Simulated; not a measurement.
# A point defect in SnS

Method: DFT PBE, scalar-relativistic, plane waves, PAW. Run with 420 eV cutoff, 2×2×2 k-mesh, Gaussian smearing of 0.02 eV, no spin polarisation.

Host crystal, relaxed:

```
CELL_PARAMETERS angstrom
2.05867 -5.91567 0.00000
2.05867 5.91567 0.00000
0.00000 0.00000 4.12059
ATOMIC_POSITIONS crystal
Sn 0.87144 0.12856 0.75000
Sn 0.12856 0.87144 0.25000
S 0.65170 0.34830 0.75000
S 0.34830 0.65170 0.25000
```

Supercell of 48 atoms, rows in host cell vectors: -1 1 0; -2 -1 2; 1 2 2. Atoms relax at the host's cell, keeping the symmetry that the supercell leaves at the site. The cell is small, so energies carry finite-size errors of tenths of an eV. The host's Kohn–Sham gap is 0.38 eV. Atoms are taken from and returned to the elements' standard states.

The defect is a foreign atom on a S site at (0.652, 0.348, 0.750) of the host cell.

```json
{"charge": "0", "E_f at the valence band top (eV)": "2.63", "moment (μB)": "0.00", "largest move (Å)": "0.26", "atoms near the site": "4 Sn at 3.00 Å, 1 Sn at 3.06 Å"}
```

Problem. Which element is it? Judge by the nearest distance in charge 0 and covalent radii.
A. Se
B. Be
C. Cs
D. Ge
E. Sn

Solution. E. The nearest neighbour is Sn at 3.00 Å, and the summed covalent radii with Sn are 2.35 Å for Be, 3.83 Å for Cs, 2.59 Å for Ge, 2.59 Å for Se, 2.78 Å for Sn, so Sn fits best. Bonds can miss such sums by a tenth of an ångström or more.

Timing: 4 of the runs behind this (inputs of 2 to 48 atoms) took 6.6 s to 4.6 min of wall time each, on 1 to 10 threads of various Arm Neoverse and Intel Xeon processors (where recorded). For example: PBE single point, 51 s on 4 threads; PBE relaxation, 4.6 min on 4 threads. The times give a sense of scale, and aren't a controlled comparison. Some machines were shared, and the program was a development build.
